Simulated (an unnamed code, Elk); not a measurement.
**CsH: strain and displacement**

```
Cs H
1.0
     0.00000    3.18800    3.18800
     3.18800    0.00000    3.18800
     3.18800    3.18800    0.00000
Cs H
1 1
Direct
  0.00000 0.00000 0.00000
  0.50000 0.50000 0.50000
```

Atom numbers follow the list: Cs1, H2.

The cell is COD entry 9008622, as deposited and not checked against the literature; nothing was relaxed.

Spin–orbit coupling is left out, though it moves levels of the heavy atoms by tenths of an eV or more.

Theory: Elk 11.2.3 with local patches, DFT, PBE, all-electron APW+lo, Dirac cores, scalar-relativistic bands.

Numerical set-up: a Γ-centred 8×8×8 k mesh, Fermi–Dirac smearing of 0.0272 eV, R·Kmax = 8 on the mean sphere radius, lmax = 10, no spin polarisation; Elk's stock basis has no local orbital for empty d or f shells, so empty levels can lie too high; the unnamed code's LAPW agrees with Elk's plain run of this crystal within 0.15 eV in the gap (where the two part, Elk's levels and gaps are left out).

x, y and z are the Cartesian axes of the cell as listed; fractional coordinates follow a strain, and an engineering shear is twice the off-diagonal strain component.

Vzz stands for the principal value of largest size of the field-gradient tensor, whatever its axis.

No spin–orbit coupling: at heavy atoms the gradients can be off by tens of per cent for that reason.

Task: With this change (x and y strained by -1.5 %, z held), what becomes of the field gradients and gap?

Result: Vzz in 10²¹ V/m²: Cs1 0 → 1.06 (η = 0.00), H2 0 → -0.01 (η = 0.00); gap on the k mesh 2.34 → 2.30 eV.

Task: With this change (atom 1 (Cs) moved by (0.0700, 0.0000, 0.0000) Å), what becomes of the field gradients and gap?

Result: Vzz in 10²¹ V/m²: Cs1 0 → -0.07 (η = 0.00), H2 0 → 0 (under 0.004); gap on the k mesh 2.34 → 2.34 eV.

Task: With this change (equal xy, yz and zx engineering shear strains of +1 %), what becomes of the field gradients and gap?

Result: Vzz in 10²¹ V/m²: Cs1 0 → -0.68 (η = 0.00), H2 0 → 0 (under 0.004); gap on the k mesh 2.34 → 2.32 eV.

Wall-clock with 2 atoms in the input: unnamed code, 8.9 s, on one thread of Arm Neoverse N1 or Arm Neoverse V1 (where recorded). Time covers all that its run computed. Some hosts were shared, and the unnamed code was a development build.
